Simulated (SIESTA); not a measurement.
# CrN under changes of volume

One of the cells (10.646 Å³/atom); the others are scaled copies at fixed shape and fractional positions:

```xyz
2
Lattice="0.0000 2.1999 2.1999 2.1999 0.0000 2.1999 2.1999 2.1999 0.0000" Properties=species:S:1:pos:R:3 pbc="T T T"
Cr    3.2998    3.2998    3.2998
N     0.0000    0.0000    0.0000
```

The cell comes from a database or a generator and needn't be the stable form of this composition.

- Program: SIESTA 5.4.2
- Functional: PBEsol
- Potentials or basis: PseudoDojo 0.4 standard (PBEsol files)
- Basis: DZP (energy shift 0.003 Ry; two zetas on semicore shells)
- Grid cutoff: 800 Ry
- Energy shift: 0.003 Ry
- k mesh: 8 × 8 × 8
- Occupations: fermi-dirac, width 0.05 eV
- Spin: collinear spin, ferromagnetic start
- Starting moments: [3.0, 0.0] μB

```csv
volume (Å³/atom),energy over the lowest point (meV/atom),pressure (GPa),moment (μB per cell)
10.007,2.55,4.7,1.66
10.220,0.00,-0.3,1.73
10.433,3.43,-4.1,1.83
10.646,10.67,-7.8,1.93
10.859,23.15,-11.6,1.97
11.072,?,?,?
11.285,63.19,-18.3,2.03
```

Q: What does the run at 11.072 Å³/atom give?

A: Energy over the lowest point 40.86 meV/atom; pressure -15.1 GPa; moment 2.00 μB per cell.

Worked out: A Birch-Murnaghan fit of order 3 (a polynomial in V^(-2/3)) to the other rows has its minimum at 10.21 Å³/atom with B0 = V·E''(V) = 173 GPa (rough, since the energies scatter). It gives 40.77 meV/atom at 11.072 Å³/atom, against the run's 40.86, and -dE/dV = -15.0 GPa, against -15.1. A parabola through the other rows of the moment, of slope 0.153 μB per Å³/atom there, gives 2.01 μB, against the run's 2.00.

Energies are extrapolated to zero smearing.

Caveats: the basis of atomic orbitals isn't converged, which shifts pressures, moduli and gaps; a cell with one magnetic atom can't hold antiferromagnetic order, which such compounds often take.

Timing: 7 timed runs behind this (PBEsol single point; inputs of 2 atoms) took 2.3 to 2.8 min of wall time each (median 2.5 min), on one thread of Arm Neoverse V1. Launch command of the longest: `siesta < CrN.fdf > CrN.out 2>&1`. The hosts were shared with other jobs.
